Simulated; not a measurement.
Al2O3: opening a crack plane

Al2O3, C2/c, a = 8.741 Å, b = 5.705 Å, c = 5.091 Å, β = 114.4°. This isn't the usual stable structure of the compound. The program: r2SCAN, PAW, 500 eV, Γ-centred 5×5×3 mesh on 20 atoms, Gaussian smearing 0.05 eV; no spin polarisation. One cut on (1-10) per cell of 20 atoms is opened rigidly by x, between planes of O and Al that stand 0.37 Å apart; y is the energy per area (24.929 Å², 1 eV/Å² = 16.02 J/m²).

| x (Å) | y (J/m²) |
| --- | --- |
| 0.00 | 0.000 |
| 0.25 | 0.415 |
| 0.50 | 1.299 |
| 0.75 | 2.317 |
| 1.00 | ? |
| 1.50 | 4.945 |
| 2.00 | 6.061 |
| 3.00 | 6.957 |
| 4.50 | 7.190 |
| 6.00 | 7.224 |

**Question.** Fit the universal binding curve y = W[1 − (1 + x/l) e^(−x/l)] to the other rows, give the peak stress, and predict the missing value.

**Answer.** Least squares gives W = 7.28 J/m² and l = 0.639 Å. The stress dy/dx peaks at x = l with W/(e l) = 41.9 GPa, for rigid faces. At x = 1.00: x/l = 1.565, y = 3.376 J/m². The run gave 3.306 J/m², so the fit is 0.070 J/m² too high, within twice the rms miss on the fitted rows (0.054 J/m²).

Cost: 12 runs of about 9.7 core-minutes in all, on AMD EPYC 9R45 (Zen 5) (shared hosts).